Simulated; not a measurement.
All numbers below come from DFT PBE, scalar-relativistic, plane waves, PAW, and for the lanthanide a 4f-in-core norm-conserving potential. All cells share a 660 eV cutoff and Γ-centred k meshes spaced at most about 0.3 Å⁻¹ (about 0.25 or finer for metals, 2π included). No spin polarisation.

Each guess is relaxed in cell and atoms at zero pressure, on a coarse mesh first where it starts far from rest and then on a converged one. The steps can't lower the symmetry of the start, but it can rise. Energies are static (0 K, no zero-point motion).

Two unrelaxed guesses for NdS₂:

A.

```xyz
6
Lattice="5.6079 0.0000 0.0000 -2.8039 4.8566 0.0000 0.0000 0.0000 5.5707" Properties=species:S:1:pos:R:3 pbc="T T T"
Nd    0.0000    0.0000    1.3927
Nd    0.0000    0.0000    4.1780
S     0.0000    3.2377    5.2071
S     2.8040    1.6188    2.4218
S     2.8040    1.6188    0.3636
S     0.0000    3.2377    3.1490
```

B.

```xyz
3
Lattice="3.5032 0.0000 0.0000 0.0000 3.5032 0.0000 0.0000 0.0000 4.2406" Properties=species:S:1:pos:R:3 pbc="T T T"
Nd    1.7516    1.7516    2.1203
S     1.7516    0.0000    0.0000
S     0.0000    1.7516    0.0000
```

Question: Which guess leads to the lower structure, and by how much?

Answer: B ends lower, by 99 meV/atom. A: P6_3/mmc at 25.3 Å³/atom → P6_3/mmc at 29.4 Å³/atom; B: P4/mmm at 17.3 Å³/atom → P4/mmm at 25.1 Å³/atom. Counting S atoms around Nd (those within 1.25 times the shortest such distance or 1.15 times the sum of covalent radii, 1.27 where that leaves under three), the end of A has Nd 6 and the end of B has Nd 8. End of A. Conventional cell: a = 4.228 Å, c = 11.398 Å. Nd is surrounded by 6 S at 2.83 Å; around S lie 3 Nd at 2.83 Å and 1 S at 2.86 Å. End of B. Conventional cell: a = 4.478 Å, c = 3.762 Å. Nd has 8 S at 2.92 Å; around S lie 4 Nd at 2.92 Å, 4 S at 3.17 Å and 2 S at 3.76 Å.

Ends held by symmetry can be saddle points. Neither end is the lowest form computed: that has space group P2_1/c (No. 14), is reached from a Materials Project cell and lies 0.37 eV/atom below the better end. No dispersion correction is applied, so the spacing and binding between layers, chains or molecules are poorly described (P6_3/mmc), and this can change margins and order among such cells. In P4/mmm an odd number of valence electrons (the lanthanide is held trivalent, its 4f shell in the core) allows no gap without spin; another valence of the lanthanide, a larger cell or a magnetic state could open one. Some candidate types were left out of the draw beforehand, so a known form may be missing.

The lanthanide is trivalent by construction, without f bands, f moments or other valences.
